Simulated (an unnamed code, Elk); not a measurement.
# Do Elk and the unnamed code agree on Mg₂Si (Fm-3m)?

```yaml
crystal:
  lattice:
    - [0.00000, 3.19550, 3.19550]
    - [3.19550, 0.00000, 3.19550]
    - [3.19550, 3.19550, 0.00000]
  atoms:
    - { symbol: Mg, position: [0.25000, 0.25000, 0.25000] }
    - { symbol: Mg, position: [0.75000, 0.75000, 0.75000] }
    - { symbol: Si, position: [0.00000, 0.00000, 0.00000] }
```

Cell and positions are as listed in the database, not relaxed. Both programs use LDA, scalar-relativistic bands, a 6×6×6 mesh for the density and a 10×10×10 mesh for the levels. Elk 11.2.3 with local patches: APW+lo, RKmax 7.5, extra and conduction local orbitals on the fine mesh. The unnamed code: LAPW with a basis error target of 1 meV/atom.

Question: Elk gives a gap of 0.181 eV and a least direct gap of 1.614 eV on the mesh. What does the unnamed code give?

Answer: 0.179 and 1.615 eV: differences of -2 and 1 meV.

Question: How do the interband spectra along x compare, as means of ε₂ over windows of 3 eV (independent particles; Gaussian lines of σ = 0.15 eV in the unnamed code, Lorentzian lines of half width 0.19 eV in Elk)?

Answer: 

| window (eV) | Elk | unnamed code | unnamed code/Elk |
| --- | --- | --- | --- |
| 3 to 6 | 9.39 | 9.68 | 1.03 |
| 6 to 9 | 0.99 | 0.78 | 0.79 |
| 9 to 12 | 0.23 | 0.16 | 0.68 |
| 12 to 15 | 0.11 | 0.08 | – |
| 15 to 18 | 0.06 | 0.04 | – |

Lorentzian tails move some weight between windows, most of all next to a gap or a strong peak.

Question: How do the band masses at Γ compare (mₑ, negative for holes; Cartesian directions; Elk from fits to levels on short lines; the unnamed code from band slopes)?

Answer: 

```
   side  direction  branch from the edge      Elk  unnamed
valence        100                     3   -0.129   -0.129
valence        110                     3  -0.0948  -0.0947
valence        111                     3   -0.087   -0.087
valence        111                     2   -0.919    -0.94
valence        111                     1   -0.919    -0.94
```

Further branches (4) aren't compared: Elk's levels there step or bend so that two fits differ by over 2.5 %, or its lines don't pass them; those are likely the poorer matches.

Limits of these numbers: semilocal gaps are low, and what follows the gap (onsets, screening, light masses) shifts with it; the listed cell is idealised, measured hot or off later refinements; the gap is tiny at this level, and band order or a closed gap can change these values; without spin-orbit coupling, bands that meet at the valence top are not the light and heavy holes of experiment.

Run times (inputs of 3 atoms), on Arm Neoverse V1 or Arm Neoverse V2: LDA band structure in the unnamed code, 32 s on one thread. The times give a sense of scale. The hosts were shared, and the unnamed code was a development build.
